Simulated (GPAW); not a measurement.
TiRh in GPAW: the effect of functional

TiRh, a slab with vacuum:

```
Ti Rh
1.0
     2.98800    0.00000    0.00000
     0.00000    2.98800    0.00000
     0.00000    0.00000   26.72500
Ti Rh
4 4
Direct
  0.50000 0.50000 0.28064
  0.50000 0.50000 0.40599
  0.50000 0.50000 0.53134
  0.50000 0.50000 0.65669
  0.00000 0.00000 0.34331
  0.00000 0.00000 0.46866
  0.00000 0.00000 0.59401
  0.00000 0.00000 0.71936
```

The cell isn't the ideal one: the (0 0 1) slab of TiRh, cut from the database cell, not relaxed.

Alike in all runs:

* Program: GPAW 26.7.0
* Task: single point
* Cutoff: 450 eV
* Basis: pw
* k mesh: 9 × 9 × 1
* Occupations: fermi-dirac, width 0.05 eV
* Spin: no spin polarisation

| functional | potentials or basis | largest force (eV/Å) | work function (eV) |
| --- | --- | --- | --- |
| LDA | the program's PAW data sets (release 1.2.1) made for this functional | 2.02 | 4.94 |
| PBE | GPAW PAW data sets (gpaw-data 1.2.1) | 1.63 | 4.56 |
| PBEsol | PAW data sets generated in the run's folder for this functional | 1.71 | 4.67 |
| RPBE | the program's PAW data sets (release 1.2.1) made for this functional | 1.62 | 4.38 |
| r2SCAN | GPAW PAW data sets (gpaw-data 1.2.1) | 1.76 | 4.49 |
| vdW-DF-cx | GPAW PAW data sets (gpaw-data 1.2.1) | ? | ? |
| BEEF-vdW | GPAW PAW data sets (gpaw-data 1.2.1) | 1.51 | 4.76 |
| revPBE | the program's PAW data sets (release 1.2.1) made for this functional | 1.63 | 4.40 |
| WC | PAW data sets generated in the run's folder for this functional | 1.67 | 4.66 |

**Question.** What does the run with functional vdW-DF-cx give?

**Answer.** Largest force 1.58 eV/Å; work function 4.71 eV.

Caveats: the PAW data sets were made with another functional, which shifts forces and pressure a little (some runs).

Timing: 9 timed runs behind this (inputs of 8 atoms) took 7.5 to 26 min of wall time each (median 8.8 min), on one thread of Arm Neoverse V1. Of these: PBEsol single point, 7.5 min; BEEF-vdW single point, 8.2 min; RPBE single point, 8.6 min; PBE single point, 9.7 min; LDA single point, 11 min; r2SCAN single point, 26 min. The times give a sense of scale, and aren't a controlled comparison. The hosts were shared with other jobs.
